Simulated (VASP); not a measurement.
# GaP (P6_3mc) in VASP: a series of runs, part 2 of 2

VASP 6.6.1. Earlier steps stand in the parts before.

### Step 4. Relaxation of cell and atoms, BLYP+D3(BJ)

INCAR

```
SYSTEM = GaP
PREC     = Accurate       ! precision mode
ENCUT    = 600            ! plane-wave cutoff, eV
EDIFF    = 1E-7           ! SCF threshold, eV
ISMEAR   = -1             ! smearing method
SIGMA    = 0.05           ! smearing width, eV
LREAL    = .FALSE.        ! projectors in reciprocal space
LASPH    = .TRUE.         ! aspherical terms in the spheres
NELM     = 80             ! most SCF steps
ALGO     = Normal         ! electronic algorithm
ISIF     = 3              ! what is computed and relaxed
LWAVE    = .FALSE.        ! write WAVECAR
LCHARG   = .FALSE.        ! write CHGCAR
GGA      = B5             ! functional
ALDAX    = 1.0          
AGGAX    = 1.0          
AGGAC    = 1.0          
ALDAC    = 0.0          
IVDW     = 12             ! dispersion correction
VDW_S6   = 1.0          
VDW_S8   = 2.6996       
VDW_A1   = 0.4298       
VDW_A2   = 4.2359       
IBRION   = 2              ! ionic algorithm
NSW      = 40             ! ionic steps
EDIFFG   = -0.005         ! ionic threshold
```

KPOINTS

```
Automatic mesh
0
G
  8 8 4
  0 0 0
```

POSCAR

```
GaP
1.0
    3.8417188846      0.0000000000      0.0000000000
   -1.9208594423      3.3270261483      0.0000000000
    0.0000000000      0.0000000000      6.3329327300
Ga P
2 2
Direct
    0.3333333333      0.6666666667      0.0000544900
    0.6666666667      0.3333333333      0.5000544900
    0.3333333333      0.6666666667      0.3739455100
    0.6666666667      0.3333333333      0.8739455100
```

Potentials or basis: VASP PAW PBE potentials, release 64 (Ga_d, P).

Started as:

```
$ cat potpaw_PBE.64/Ga_d/POTCAR potpaw_PBE.64/P/POTCAR > POTCAR
$ mpirun -np 1 vasp_std > vasp.out
```

OUTCAR:

```text
SYSTEM = GaP
   PREC = Accurate
   ENCUT = 600
   EDIFF = 1E-7
   ISMEAR = -1
   LREAL = .FALSE.
   LASPH = .TRUE.
   NELM = 80
   ISIF = 3
   GGA = B5
   IVDW = 12
   IBRION = 2
   NSW = 40
   EDIFFG = -0.005
 IVDW          = 12

 ion  position               nearest neighbor table
   1  0.333  0.667  0.000-   4 2.36   4 2.36   4 2.36   3 2.37
   2  0.667  0.333  0.500-   3 2.36   3 2.36   3 2.36   4 2.37
   3  0.333  0.667  0.374-   2 2.36   2 2.36   2 2.36   1 2.37
   4  0.667  0.333  0.874-   1 2.36   1 2.36   1 2.36   2 2.37

  LATTYP: Found a hexagonal cell.
 ALAT       =     3.8417188846
 C/A-ratio  =     1.6484633364

  Lattice vectors:

 A1 = (   3.8417188846,   0.0000000000,   0.0000000000)
 A2 = (  -1.9208594423,   3.3270261483,   0.0000000000)
 A3 = (   0.0000000000,   0.0000000000,   6.3329327300)

Analysis of symmetry for initial positions (statically):
=====================================================================
 Subroutine PRICEL returns:
 Original cell was already a primitive cell.

 Routine SETGRP: Setting up the symmetry group for a
 hexagonal supercell.

 Subroutine GETGRP returns: Found 12 space group operations
 (whereof  6 operations were pure point group operations)
 out of a pool of 24 trial point group operations.

The static configuration has the point symmetry C_3v.
 The point group associated with its full space group is C_6v.

Analysis of symmetry for dynamics (positions and initial velocities):
=====================================================================
 Subroutine PRICEL returns:
 Original cell was already a primitive cell.

 Routine SETGRP: Setting up the symmetry group for a
 hexagonal supercell.

 Subroutine GETGRP returns: Found 12 space group operations
 (whereof  6 operations were pure point group operations)
 out of a pool of 24 trial point group operations.

The dynamic configuration has the point symmetry C_3v.
 The point group associated with its full space group is C_6v.

 Subroutine INISYM returns: Found 12 space group operations
[... 103 lines left out ...]
   EDIFFG = -.5E-02   stopping-criterion for IOM
   NSW    =     40    number of steps for IOM
   IBRION =      2    ionic relax: 0-MD 1-quasi-New 2-CG
   NFREE  =      1    steps in history (QN), initial steepest desc. (CG)
   ISIF   =      3    stress and relaxation
   ISYM   =      2    0-nonsym 1-usesym 2-fastsym
   POTIM  = 0.5000    time-step for ionic-motion
   TEBEG  =    0.0;   TEEND  =   0.0 temperature during run
   PSTRESS=    0.0 pullay stress
   NELECT =      36.0000    total number of electrons
   NUPDOWN=      -1.0000    fix difference up-down
   EMIN   =  10.00;   EMAX   =-10.00  energy-range for DOS
   EFERMI =   0.00;   METHOD = LEGACY
   ISMEAR =    -1;   SIGMA  =   0.05  broadening in eV -4-tet -1-fermi 0-gaus
   EFERMI_NEDOS =   21; number of points for ismear=-14 and -15
   IALGO  =     38    algorithm
   IMIX   =      4    mixing-type and parameters
     AMIX     =   0.40;   BMIX     =  1.00
     AMIX_MAG =   1.60;   BMIX_MAG =  1.00
  volume/ion in A,a.u.               =      20.24       136.56
  Fermi-wavevector in a.u.,A,eV,Ry     =   1.249626  2.361451 21.246389  1.561566
  Thomas-Fermi vector in A             =   2.383658
   LORBIT       =      0    0 simple, 1 ext, 2 COOP (PROOUT), +10 PAW based schemes
   GGA     = B5    functional components
   LHFCALC =     F    Hartree Fock is set to
   AEXX    =    0.0000 exact exchange contribution
   IVDW    =    12    specifies the selected vdW correction
   LEPSILON=     F    determine dielectric tensor
   LRPA    =     F    only Hartree local field effects (RPA)
 conjugate gradient relaxation of ions
 non-spin polarized calculation
  energy-cutoff  :      600.00
  volume of cell :       80.94
 maximum number of plane-waves:      2743
 NGX is ok and might be reduce to    32
   NGX = 15   NGY = 15   NGZ = 25

--------------------------------------- Ionic step        1  -------------------------------------------

 number of electron      36.0000003 magnetization

 Free energy of the ion-electron system (eV)
  ---------------------------------------------------
  ext. energy  EPLUGINS =         0.00000000
  ---------------------------------------------------
  free energy    TOTEN  =       -15.44624709 eV

  energy without entropy =      -15.44624708  energy(sigma->0) =      -15.44624708

------------------------ aborting loop because EDIFF is reached ----------------------------------------

 Edisp (eV)   -2.83017

 E8    (eV) :    -2.0511
[... 243 lines left out ...]
--------------------------------------- Ionic step        7  -------------------------------------------

 number of electron      36.0000005 magnetization

 Free energy of the ion-electron system (eV)
  ---------------------------------------------------
  ext. energy  EPLUGINS =         0.00000000
  ---------------------------------------------------
  free energy    TOTEN  =       -15.45548840 eV

  energy without entropy =      -15.45548839  energy(sigma->0) =      -15.45548839

 E-fermi :   5.8665     XC(G=0):  -9.2442

 val. band max:        5.1448485768   @ k =   0.0000   0.0000   0.0000
 cond. band min:       6.5583369888   @ k =   0.0000   0.0000   0.0000
 fundamental gap:      1.4134884121
 Fermi energy:         5.8664956421

 k-point     1 :       0.0000    0.0000    0.0000
  band No.  band energies     occupation
      1      -9.6606      2.00000
      2      -9.5828      2.00000
      3      -9.5777      2.00000
      4      -9.5777      2.00000
      5      -9.5635      2.00000
      6      -9.5635      2.00000
[... 589 lines left out ...]
     21       8.7459      0.00000
     22       8.7459      0.00000

 [... further k-points ...]

------------------------ aborting loop because EDIFF is reached ----------------------------------------

 Edisp (eV)   -2.82133

 E8    (eV) :    -2.0447
[... 27 lines left out ...]
  FREE ENERGIE OF THE ION-ELECTRON SYSTEM (eV)
  ---------------------------------------------------
  free  energy   TOTEN  =       -18.2768201041 eV

  energy  without entropy=      -18.2768200898  energy(sigma->0) =      -18.27682010

 reached required accuracy - stopping structural energy minimisation
```

CONTCAR:

```text
GaP
   1.00000000000000
     3.8421736715619499   -0.0000000000000000    0.0000000000000000
    -1.9210868357809749    3.3274200053623715   -0.0000000000000000
    -0.0000000000000000   -0.0000000000000000    6.3497100912465578
  Ga              P
     2     2
Direct
     0.3333333332999970    0.6666666667000030    0.0004173162377388
     0.6666666667000030    0.3333333332999970    0.5004173162377389
     0.3333333332999970    0.6666666667000030    0.3735826837622563
     0.6666666667000030    0.3333333332999970    0.8735826837622563

  0.00000000E+00  0.00000000E+00  0.00000000E+00
  0.00000000E+00  0.00000000E+00  0.00000000E+00
  0.00000000E+00  0.00000000E+00  0.00000000E+00
  0.00000000E+00  0.00000000E+00  0.00000000E+00
```

Wall time 3.2 min (1 thread of Intel Xeon 6975P-C (Granite Rapids), shared host); peak memory 0.27 GiB.

What came out:

```
Free energy                            : -18.2768 eV
Relaxed volume                         : 20.29 Å³/atom
Relaxed cell                           : a = 3.842 Å, b = 3.842 Å, c = 6.350 Å, α = 90.00°, β = 90.00°, γ = 120.00°
Space group after relaxing (to 0.05 Å) : P6_3mc (No. 186)
Energy gained by relaxing              : 0.1 meV/atom
Ionic steps                            : 7
Pressure after relaxing                : 0.0 GPa
Band gap on the k mesh                 : 1.41 eV, direct
Dispersion energy per atom             : -0.705 eV
```

Forces on the atoms (eV/Å):
```
Ga   0.000  0.000 -0.002
Ga   0.000  0.000 -0.002
P    0.000  0.000  0.002
P    0.000  0.000  0.002
```

The path:
| step | energy change (eV) | largest force (eV/Å) | pressure (GPa) | volume (Å³) |
| --- | --- | --- | --- | --- |
| 1 | 0.0000 | 0.0232 | 0.23 | 80.94 |
| 2 | -0.0003 | 0.0136 | -0.14 | 81.28 |
| 3 | -0.0003 | 0.0153 | 0.00 | 81.23 |
| 4 | -0.0003 | 0.0143 | -0.10 | 81.25 |
| 5 | -0.0003 | 0.0152 | -0.07 | 81.24 |
| 6 | -0.0004 | 0.0033 | -0.05 | 81.20 |
| 7 | -0.0004 | 0.0025 | 0.00 | 81.18 |

Final structure:
```xyz
4
Lattice="3.8422 0.0000 0.0000 -1.9211 3.3274 0.0000 0.0000 0.0000 6.3497" Properties=species:S:1:pos:R:3 pbc="T T T"
Ga    0.0000    2.2183    0.0026
Ga    1.9211    1.1091    3.1775
P     0.0000    2.2183    2.3721
P     1.9211    1.1091    5.5470
```

Levels at points of the mesh, in eV from the valence-band top:
```tsv
k point	band 15	band 16	band 17	band 18	band 19	band 20	band 21	band 22
(0.00, 0.00, 0.00)	-1.22	-0.21	0.00	0.00	1.41	1.70	3.71	3.71
(0.50, 0.00, 0.00)	-4.12	-2.70	-2.41	-1.19	1.66	2.87	3.90	4.72
(0.00, 0.00, 0.50)	-0.69	-0.69	-0.69	-0.69	2.16	2.16	4.49	4.49
(0.50, 0.00, 0.50)	-2.17	-2.17	-2.07	-2.07	1.74	1.74	3.19	3.19
```

Caveat: the PAW data sets were made with another functional, which shifts forces and pressure a little.

### Step 5. Relaxation of cell and atoms, BLYP+D4

INCAR

```
SYSTEM = GaP
PREC     = Accurate       ! precision mode
ENCUT    = 600            ! plane-wave cutoff, eV
EDIFF    = 1E-6           ! SCF threshold, eV
ISMEAR   = -1             ! smearing method
SIGMA    = 0.05           ! smearing width, eV
LREAL    = .FALSE.        ! projectors in reciprocal space
LASPH    = .TRUE.         ! aspherical terms in the spheres
NELM     = 100            ! most SCF steps
ALGO     = Fast           ! electronic algorithm
ISIF     = 3              ! what is computed and relaxed
LWAVE    = .FALSE.        ! write WAVECAR
LCHARG   = .FALSE.        ! write CHGCAR
GGA      = B5             ! functional
ALDAX    = 1.0          
AGGAX    = 1.0          
AGGAC    = 1.0          
ALDAC    = 0.0          
IVDW     = 13             ! dispersion correction
VDW_S6   = 1.0          
VDW_S8   = 2.34076671   
VDW_A1   = 0.44488865   
VDW_A2   = 4.0933009    
IBRION   = 2              ! ionic algorithm
NSW      = 40             ! ionic steps
EDIFFG   = -0.01          ! ionic threshold
```

KPOINTS

```
regular mesh
0
G
  8 8 4
  0 0 0
```

POSCAR is that of step 4.

Started as:

```
$ cat potpaw_PBE.64/Ga_d/POTCAR potpaw_PBE.64/P/POTCAR > POTCAR
$ mpirun -np 1 vasp_std > vasp.out
```

Wall time 3 min (1 thread of Intel Xeon 6975P-C (Granite Rapids), shared host); peak memory 0.26 GiB.

Results (log left out):

```yaml
Free_energy: -18.5819 eV
Relaxed_volume: 20.18 Å³/atom
Relaxed_cell: a = 3.835 Å, b = 3.835 Å, c = 6.337 Å, α = 90.00°, β = 90.00°, γ = 120.00°
Space_group_after_relaxing_to_0.05_Å: P6_3mc (No. 186)
Energy_gained_by_relaxing: 0.1 meV/atom
Ionic_steps: 7
Pressure_after_relaxing: 0.0 GPa
Largest_force_after_relaxing: 0.004 eV/Å
Band_gap_on_the_k_mesh: 1.43 eV, direct
Dispersion_energy_per_atom: -0.786 eV
```

Forces on the atoms (eV/Å):
```
Ga   0.000  0.000 -0.004
Ga   0.000  0.000 -0.004
P    0.000  0.000  0.004
P    0.000  0.000  0.004
```

Stress tensor (GPa, compression positive):
```
-0.07  0.00  0.00
 0.00 -0.07  0.00
 0.00  0.00  0.01
```

Step by step:
| step | energy change (eV) | largest force (eV/Å) | pressure (GPa) | volume (Å³) |
| --- | --- | --- | --- | --- |
| 1 | 0.0000 | 0.0258 | -0.15 | 80.94 |
| 2 | -0.0003 | 0.0148 | 0.00 | 80.72 |
| 3 | -0.0003 | 0.0128 | 0.19 | 80.66 |
| 4 | -0.0003 | 0.0191 | -0.01 | 80.70 |
| 5 | -0.0003 | 0.0129 | 0.10 | 80.68 |
| 6 | -0.0003 | 0.0180 | 0.04 | 80.69 |
| 7 | -0.0004 | 0.0040 | -0.04 | 80.73 |

Final structure:
```
Ga P
1.0
     3.83546    0.00000    0.00000
    -1.91773    3.32160    0.00000
     0.00000    0.00000    6.33717
Ga P
2 2
Direct
  0.33333 0.66667 0.00043
  0.66667 0.33333 0.50043
  0.33333 0.66667 0.37357
  0.66667 0.33333 0.87357
```

Levels at points of the mesh, in eV from the valence-band top:
| k point | band 15 | band 16 | band 17 | band 18 | band 19 | band 20 | band 21 | band 22 |
| --- | --- | --- | --- | --- | --- | --- | --- | --- |
| (0.00, 0.00, 0.00) | -1.23 | -0.21 | 0.00 | 0.00 | 1.43 | 1.74 | 3.70 | 3.70 |
| (0.50, 0.00, 0.00) | -4.15 | -2.72 | -2.43 | -1.20 | 1.65 | 2.89 | 3.90 | 4.71 |
| (0.00, 0.00, 0.50) | -0.69 | -0.69 | -0.69 | -0.69 | 2.18 | 2.18 | 4.49 | 4.49 |
| (0.50, 0.00, 0.50) | -2.19 | -2.19 | -2.08 | -2.08 | 1.74 | 1.74 | 3.18 | 3.18 |

Caveat: the PAW data sets were made with another functional, which shifts forces and pressure a little.

### Step 6. Relaxation of cell and atoms, PBE

INCAR

```
SYSTEM = GaP
  PREC = Accurate
  ENCUT = 600
  EDIFF = 1E-7
  ISMEAR = -1
  SIGMA = 0.05
  LREAL = .False.
  LASPH = .True.
  NELM = 80
  ALGO = Normal
  ISIF = 3
  LWAVE = .False.
  LCHARG = .False.
  GGA = PE
  IBRION = 2
  NSW = 60
  EDIFFG = -0.01
```

KPOINTS

```
Automatic mesh
0
Gamma
  8 8 4
  0 0 0
```

POSCAR is that of step 5.

Potentials or basis: VASP PAW PBE potentials, release 64 (Ga_d, P).

Started as:

```
$ cat potpaw_PBE.64/Ga_d/POTCAR potpaw_PBE.64/P/POTCAR > POTCAR
$ mpirun -np 1 vasp_std > vasp.out
```

Wall time 3.1 min (1 thread of Intel Xeon Platinum 8375C at 2.90GHz (Ice Lake), shared host); peak memory 0.25 GiB.

Results (log left out):

```yaml
Free_energy: -18.2158 eV
Relaxed_volume: 20.85 Å³/atom
Relaxed_cell: a = 3.881 Å, b = 3.881 Å, c = 6.396 Å, α = 90.00°, β = 90.00°, γ = 120.00°
Space_group_after_relaxing_to_0.05_Å: P6_3mc (No. 186)
Energy_gained_by_relaxing: 4.6 meV/atom
Ionic_steps: 3
Pressure_after_relaxing: 0.0 GPa
Largest_force_after_relaxing: 0.010 eV/Å
Band_gap_on_the_k_mesh: 1.29 eV, direct
```

Forces on the atoms (eV/Å):
```
Ga   0.000  0.000 -0.010
Ga   0.000  0.000 -0.010
P    0.000  0.000  0.010
P    0.000  0.000  0.010
```

Step by step:
```tsv
step	energy change (eV)	largest force (eV/Å)	pressure (GPa)	volume (Å³)
1	0.0000	0.0023	2.46	80.94
2	-0.0143	0.0154	-1.05	84.64
3	-0.0184	0.0099	-0.01	83.41
```

Final structure:
```xyz
4
Lattice="3.8806 0.0000 0.0000 -1.9403 3.3607 0.0000 0.0000 0.0000 6.3961" Properties=species:S:1:pos:R:3 pbc="T T T"
Ga    0.0000    2.2404    0.0004
Ga    1.9403    1.1202    3.1985
P     0.0000    2.2404    2.3917
P     1.9403    1.1202    5.5898
```

Levels at points of the mesh, in eV from the valence-band top:
| k point | band 15 | band 16 | band 17 | band 18 | band 19 | band 20 | band 21 | band 22 |
| --- | --- | --- | --- | --- | --- | --- | --- | --- |
| (0.00, 0.00, 0.00) | -1.19 | -0.18 | 0.00 | 0.00 | 1.29 | 1.59 | 3.67 | 3.67 |
| (0.50, 0.00, 0.00) | -4.05 | -2.64 | -2.36 | -1.16 | 1.56 | 2.78 | 3.81 | 4.64 |
| (0.00, 0.00, 0.50) | -0.67 | -0.67 | -0.67 | -0.67 | 2.04 | 2.04 | 4.42 | 4.42 |
| (0.50, 0.00, 0.50) | -2.10 | -2.10 | -2.02 | -2.02 | 1.67 | 1.67 | 3.08 | 3.08 |

A k mesh can miss the band edges.

### Step 7. The reference run

An earlier run on the cell as given: functional PBEsol; potentials or basis VASP PAW PBE potentials, release 64 (Ga_d, P); cutoff 520 eV; k mesh 8 × 8 × 4; occupations fermi-dirac, width 0.05 eV; no spin polarisation.

* Pressure: -0.7 GPa
* Band gap on the k mesh: 1.28 eV, direct

### Step 8. The runs side by side

| task | level | cell | cutoff (eV) | smearing | ladder | gap on the mesh (eV) | pressure (GPa) | relaxed volume (Å³/atom) |
| --- | --- | --- | --- | --- | --- | --- | --- | --- |
| single point | PBE | as given | 520 | gaussian 0.028 eV | - | 1.37 | 2.5 | - |
| relaxation of cell and atoms | BLYP+D3 | relaxed | 600 | fermi-dirac 0.05 eV | - | 1.33 | 0.1 | 21.13 |
| relaxation of cell and atoms | BLYP+D3(BJ) | relaxed | 600 | fermi-dirac 0.05 eV | - | 1.41 | 0.0 | 20.29 |
| relaxation of cell and atoms | BLYP+D4 | relaxed | 600 | fermi-dirac 0.05 eV | - | 1.43 | 0.0 | 20.18 |
| relaxation of cell and atoms | PBE | relaxed | 600 | fermi-dirac 0.05 eV | - | 1.29 | 0.0 | 20.85 |
| single point | PBEsol | as given | 520 | fermi-dirac 0.05 eV | free | 1.28 | -0.7 | - |

Alike in all rows: potentials or basis VASP PAW PBE potentials, release 64 (Ga_d, P); no spin polarisation; k mesh 8 × 8 × 4.

Caveats: the PAW data sets were made with another functional, which shifts forces and pressure a little (some runs).

Absolute energies hang on the potentials; compare differences alone.
